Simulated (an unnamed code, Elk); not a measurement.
MgSe: strain and displacement

```yaml
crystal:
  lattice:
    - [4.22147, 0.00000, 0.00000]
    - [-2.11073, 3.65590, 0.00000]
    - [0.00000, 0.00000, 6.81672]
  atoms:
    - { symbol: Mg, position: [0.66667, 0.33333, 0.49831] }
    - { symbol: Mg, position: [0.33333, 0.66667, 0.99831] }
    - { symbol: Se, position: [0.66667, 0.33333, 0.87669] }
    - { symbol: Se, position: [0.33333, 0.66667, 0.37669] }
```

Atom numbers follow the list: Mg1, Mg2, Se3, Se4.

The cell is the one relaxed in the Materials Project (mp-1018040), not relaxed further here; entries there can be hypothetical.

Method: Elk 11.2.3 with local patches, DFT, PBE, all-electron APW+lo, Dirac cores, scalar-relativistic bands.

Sampling and basis: a Γ-centred 8×8×4 k mesh, Fermi–Dirac smearing of 0.0272 eV, R·Kmax = 8 on the mean sphere radius, lmax = 10, no spin polarisation; local orbitals for empty d or f shells were added to the species files; the unnamed code's LAPW agrees with Elk's plain run of this crystal within 0.15 eV in the gap (where the two part, Elk's levels and gaps are left out).

Semilocal functionals give too small gaps.

x, y and z are the Cartesian axes of the cell as listed; fractional coordinates follow a strain, and an engineering shear is twice the off-diagonal strain component.

Vzz stands for the principal value of largest size of the field-gradient tensor, whatever its axis.

Question: With this change (equal xy, yz and zx engineering shear strains of -3 %), what becomes of the field gradients and gap?

Answer: Vzz in 10²¹ V/m²: Mg1 0.09 → 0.30 (η = 0.50), Mg2 0.09 → -0.40 (η = 0.56), Se3 -0.09 → -1.97 (η = 0.17), Se4 -0.09 → -1.78 (η = 0.13); gap on the k mesh 2.67 → 2.59 eV.

Question: With this change (equal xy, yz and zx engineering shear strains of -1 %), what becomes of the field gradients and gap?

Answer: Vzz in 10²¹ V/m²: Mg1 0.09 → 0.12 (η = 0.68), Mg2 0.09 → -0.16 (η = 0.41), Se3 -0.09 → -0.65 (η = 0.27), Se4 -0.09 → -0.60 (η = 0.21); gap on the k mesh 2.67 → 2.66 eV.

Question: With this change (equal xy, yz and zx engineering shear strains of +2 %), what becomes of the field gradients and gap?

Answer: Vzz in 10²¹ V/m²: Mg1 0.09 → -0.21 (η = 0.31), Mg2 0.09 → -0.27 (η = 0.61), Se3 -0.09 → 1.27 (η = 0.07), Se4 -0.09 → 1.23 (η = 0.04); gap on the k mesh 2.67 → 2.64 eV.

Wall time of the runs with 4 atoms in the input: unnamed code, 73 s. They ran on one thread of various Arm Neoverse and Intel Xeon processors. Each time covers all that its run computed. The hosts were shared with other jobs. The unnamed code was a development build.
